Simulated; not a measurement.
The system is WO3.

```xyz
4
Lattice="3.8062 0.0000 0.0000 0.0000 3.8062 0.0000 0.0000 0.0000 3.8062" Properties=species:S:1:pos:R:3 pbc="T T T"
W     0.0000    0.0000    0.0000
O     1.9031    0.0000    0.0000
O     0.0000    1.9031    0.0000
O     0.0000    0.0000    1.9031
```

The cell comes from a database or a generator and needn't be the stable form of this composition.

Program: an electronic-structure code. Alike in all runs: potentials or basis built-in PAW; no spin polarisation; cell as given; k mesh 4 × 4 × 4; cutoff (eV) 420.

Task: Order these runs on this cell by their pressure, lowest first.
A. level B3LYP+D3(BJ); smearing gaussian 0.05 eV
B. level PBE0; smearing fermi-dirac 0.05 eV; points for each segment of the path 4
C. level PBEsol0; smearing fermi-dirac 0.05 eV; points for each segment of the path 4

Result: C (-8.5 GPa), B (-4.8 GPa), A (-3.0 GPa).

Caveats: the PAW data sets come from PBE, with cores solved anew for the run's functional, which leaves a small shift of forces and pressure; the thresholds are loose for stress.

Run times: 3 timed runs behind this (inputs of 4 atoms) took 6.8 s to 2.3 min of wall time each, on 2 threads of various AMD EPYC and Intel Xeon processors, plus one NVIDIA H100 GPU for one of the runs. The hosts were shared with other jobs. The program was a development build.
